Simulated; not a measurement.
Varying the input for AlPd

All trials start from this input:

```yaml
crystal:
  lattice:
    - [3.05052548, 0.0, 0.0]
    - [0.0, 3.05052548, 0.0]
    - [0.0, 0.0, 3.05052548]
  atoms:
    - { symbol: Al, position: [0.0, 0.0, 0.0] }
    - { symbol: Pd, position: [0.5, 0.5, 0.5] }
basis:
  ecutwfc: 420
kpoints:
  mp_grid: { grid: [8, 8, 8] }
hamiltonian:
  xc: pbe
scf:
  occupations: { method: gaussian, width: 0.1 }
output:
  forces: true
  stress: true
  eigenvalues: true
```

Command:

```bash
dft run input.yaml --threads 1 --pin off --max-ram 1331MiB --backend cpu --events-out ev --progress --plain --runs-dir out
```

The run converges in 6 SCF iterations on 35 irreducible k-points: pressure 4.02 GPa, no gap.

These settings were drawn at random to show what each does; none of the numbers is a converged property of the crystal. Each trial's input is given as a difference from the reference's; energies are extrapolated to zero smearing where there is one, and pressure is positive in compression.

**Question.** Trial 1:

```diff
 crystal:
   atoms:
-    - { symbol: Pd, position: [0.5, 0.5, 0.5] }
+    - { symbol: Pd, position: [0.5, 0.5, 0.5], spin: 3.0 }
-basis:
-  ecutwfc: 420
+basis: {}
 kpoints:
-  mp_grid: { grid: [8, 8, 8] }
+  mp_grid: { grid: [4, 4, 4] }
+  band_path: { path: [VBM, CBM], npoints: 5 }
 hamiltonian:
-  xc: pbe
+  xc: pbesol
+  hubbard: { sites: [{ species: Pd, l: d, u: 3.7, j: 0.75 }] }
 scf:
+  lower_state_search: "off"
+  n_extra_bands: 12
+  algorithm: direct_min
+  max_iter: 100
 output:
+  populations: true
+magnetization:
+  spin_polarized: true
```

What does the program give?

**Answer.** The run converges in 12 SCF iterations on 10 irreducible k-points: pressure -1.69 GPa, no gap, cell moment 0.00 μB. It warns that the count of filled bands differs between k-points; that the starting moments were lost; that the state wasn't tested for a lower one. Under a U the state reached may not be the lowest.

**Question.** Trial 2:

```diff
 scf:
-  occupations: { method: gaussian, width: 0.1 }
+  occupations: { method: tetrahedron_uncorrected }
```

What does the program give?

**Answer.** The run converges in 6 SCF iterations on 35 irreducible k-points: energy 71.5 meV per atom above the reference, pressure 4.52 GPa, no gap. It warns that the printed bands weren't solved further after the SCF.

**Question.** Trial 3:

```diff
 basis:
-  ecutwfc: 420
+  ecutwfc: 300
 kpoints:
-  mp_grid: { grid: [8, 8, 8] }
+  mp_grid: { kspacing: 0.96 }
 hamiltonian:
-  xc: pbe
+  xc: wpbeh
 output:
+  optics: { e_range: [0, 10], sigma: 0.2 }
```

How does this run end?

**Answer.** The run converges in 27 SCF iterations on 4 irreducible k-points: pressure 1.66 GPa, no gap. It warns that the cutoff lies under the recommended one, 420 eV for these potentials; that the count of filled bands differs between k-points; that optics were asked on partly filled bands.

**Question.** Trial 4:

```diff
 hamiltonian:
+  hubbard: { sites: [{ species: Pd, l: d, u: 8.3, j: 0.89 }] }
 scf:
+  mixing: { algorithm: anderson, ndim: 2 }
+  max_iter: 96
 output:
+  optics: { e_range: [0, 10], sigma: 0.2 }
```

What does the program give?

**Answer.** The run converges in 20 SCF iterations on 35 irreducible k-points: pressure 5.60 GPa, no gap. It warns that the count of filled bands differs between k-points; that optics were asked on partly filled bands.

**Question.** Trial 5:

```diff
 hamiltonian:
-  xc: pbe
+  xc: lda
 scf:
-  occupations: { method: gaussian, width: 0.1 }
+  occupations: { method: fermi_dirac, width: 0.27 }
```

What does the program give?

**Answer.** The run converges in 6 SCF iterations on 35 irreducible k-points: pressure -5.42 GPa, no gap.

**Question.** Trial 6:

```diff
 hamiltonian:
-  xc: pbe
+  xc: pbesol
+  dispersion: d3bj
```

What does the program give?

**Answer.** The run converges in 6 SCF iterations on 35 irreducible k-points: pressure -7.09 GPa, no gap.

Wall-clock times with 2 atoms in the input: PBE single point (2 runs), 0.62 to 0.73 s each; PBEsol+D3(BJ) single point, 0.8 s; LDA single point, 0.94 s; wPBEh single point, 6.4 s; PBEsol+U single point, 6.5 s; PBE+U single point, 16 s. They ran on one thread (processor not recorded). Each time covers all that its run computed. The program was a development build.
